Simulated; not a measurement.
## EuMn2As2

The computed numbers are results of PBE, scalar-relativistic (collinear spin) in a plane-wave PAW code at 420 eV, 8×8×4 k-mesh, Gaussian smearing of 0.05 eV. The datasets are the program's generated set soft_2.

```
CELL_PARAMETERS angstrom
4.17782 0.00000 0.00000
-2.08891 3.61810 0.00000
0.00000 0.00000 7.00066
ATOMIC_POSITIONS crystal
Eu 0.00000 0.00000 0.00362
Mn 0.33333 0.66667 0.61395
Mn 0.66667 0.33333 0.38291
As 0.33333 0.66667 0.26680
As 0.66667 0.33333 0.73271
```

The chain of runs began from a cell as deposited in COD, expanded in volume.

Magnetic state: ferrimagnetic, site spin moments Eu 6.69; Mn 3.47, -3.44 μB.

Cell and atoms are those of this level's equilibrium.

The cell has space group P3m1 (read at 0.01 Å). In it the stress is 0.03, 0.03, -0.02, 0.00, 0.00, 0.00 GPa and the largest force component 0.009 eV/Å. Each change below starts from this cell, without further relaxation. Stress is in GPa, positive in compression, in the order xx, yy, zz, yz, xz, xy; energies are counted from the cell above and are free energies with the smearing's entropy, which match forces and stress in a metal.

Task: What happens when atom 3 (Mn) is moved by 0.05 Å along y?

Result: The energy changes by 6.7 meV per cell, and the force on it along the shift is -0.263 eV/Å (−F/u = 5.26 eV/Å²). Stress: 0.42, -0.28, -0.01, -0.16, 0.00, 0.00.
```tsv
atom	Fx (eV/Å)	Fy	Fz
Eu1	0.000	0.007	0.000
Mn2	0.000	0.008	-0.007
Mn3	0.000	-0.263	0.019
As4	0.000	0.217	-0.004
As5	0.000	0.031	-0.007
```

Task: What happens when atom 1 (Eu) is moved by 0.05 Å along x?

Result: The energy changes by 5.0 meV per cell, and the force on it along the shift is -0.202 eV/Å (−F/u = 4.04 eV/Å²). Stress: 0.05, 0.04, 0.02, -0.02, 0.04, -0.04.
```tsv
atom	Fx (eV/Å)	Fy	Fz
Eu1	-0.202	0.001	0.000
Mn2	0.008	0.000	-0.010
Mn3	0.007	0.000	0.010
As4	0.103	-0.005	0.011
As5	0.084	0.004	-0.010
```

Task: What stress follows from an engineering strain of -1 % in xy, atoms carried along?

Result: 0.04, 0.03, -0.02, 0.00, -0.18, 0.47 GPa; the energy changes by 1.5 meV per cell.
```
atom  Fx (eV/Å)      Fy      Fz
 Eu1      0.005   0.000   0.001
 Mn2      0.046   0.001  -0.009
 Mn3     -0.048  -0.001   0.009
 As4      0.023   0.000   0.005
 As5     -0.026   0.000  -0.005
```
The change of the stress over the strain gives a clamped-atom stiffness of about 47 GPa for this component.
In a harmonic crystal the energy would rise by V(½Cε² − σ₀ε), with σ₀ the stress of the unstrained cell, = 1.5 meV, which matches.

Task: What stress follows from an engineering strain of 3 % in xz, atoms carried along?

Result: 0.11, 0.05, 0.03, -0.03, -1.39, 0.56 GPa; the energy changes by 13.7 meV per cell.
| atom | Fx (eV/Å) | Fy | Fz |
| --- | --- | --- | --- |
| Eu1 | 0.017 | 0.001 | 0.001 |
| Mn2 | 0.063 | 0.003 | -0.014 |
| Mn3 | -0.068 | -0.003 | 0.012 |
| As4 | 0.010 | -0.002 | 0.011 |
| As5 | -0.022 | 0.001 | -0.010 |
The change of the stress over the strain gives a clamped-atom stiffness of about 46 GPa for this component.
In a harmonic crystal the energy would rise by V(½Cε² − σ₀ε), with σ₀ the stress of the unstrained cell, = 13.7 meV, which matches.

Task: All atoms and the cell are disturbed at random:
```
CELL_PARAMETERS angstrom
4.11866 -0.02110 0.02640
-2.07760 3.71031 -0.03309
0.04424 -0.03847 7.05701
ATOMIC_POSITIONS crystal
Eu 0.01251 0.01017 0.00003
Mn 0.32970 0.66387 0.61339
Mn 0.66673 0.32320 0.38793
As 0.32066 0.65841 0.27563
As 0.67041 0.34435 0.72302
```
Give the energy change, the stress and the forces.

Result: 103.5 meV per cell; stress 0.78, -2.37, 1.34, -0.13, -0.88, 1.05 GPa. Spin moments: Eu 6.72; Mn 3.36, -3.33 μB.
```tsv
atom	Fx (eV/Å)	Fy	Fz
Eu1	-0.156	-0.117	0.129
Mn2	0.106	0.355	0.134
Mn3	-0.375	-0.103	-0.508
As4	0.428	0.199	-0.526
As5	-0.003	-0.334	0.772
```

Task: All atoms and the cell are disturbed at random:
```
CELL_PARAMETERS angstrom
4.15892 0.03981 -0.02483
-2.04499 3.62090 0.00385
-0.04161 -0.01657 7.03201
ATOMIC_POSITIONS crystal
Eu 0.00063 0.99936 0.00595
Mn 0.33522 0.66723 0.61357
Mn 0.66342 0.34145 0.38007
As 0.33667 0.67281 0.26816
As 0.66406 0.31914 0.73225
```
Give the energy change, the stress and the forces.

Result: 34.4 meV per cell; stress 0.39, -0.33, -0.66, 0.01, 1.02, -1.32 GPa.
```
atom  Fx (eV/Å)      Fy      Fz
 Eu1     -0.008  -0.017  -0.087
 Mn2     -0.066  -0.189   0.035
 Mn3      0.334  -0.161   0.223
 As4     -0.207   0.027  -0.080
 As5     -0.053   0.341  -0.091
```

Without a U the 4f levels of Eu lie too near the Fermi level, so their share of the states there, and what hangs on it, is overstated. No spin–orbit coupling, a notable omission for heavy elements. The run wasn't fully tested for a lower electronic state. Site moments are of spin, integrated over atomic spheres.

Timing: 7 timed runs behind this (inputs of 5 atoms) needed 22 to 69 s of wall time each (median 64 s), on 4 threads of AMD EPYC 7R43 (Zen 3). Launch command: `dft run input.yaml --threads 4 --pin off --max-ram 7168MiB --backend cpu --events-out ev --progress --plain --runs-dir out`. The hosts were shared with other jobs. The program was a development build.
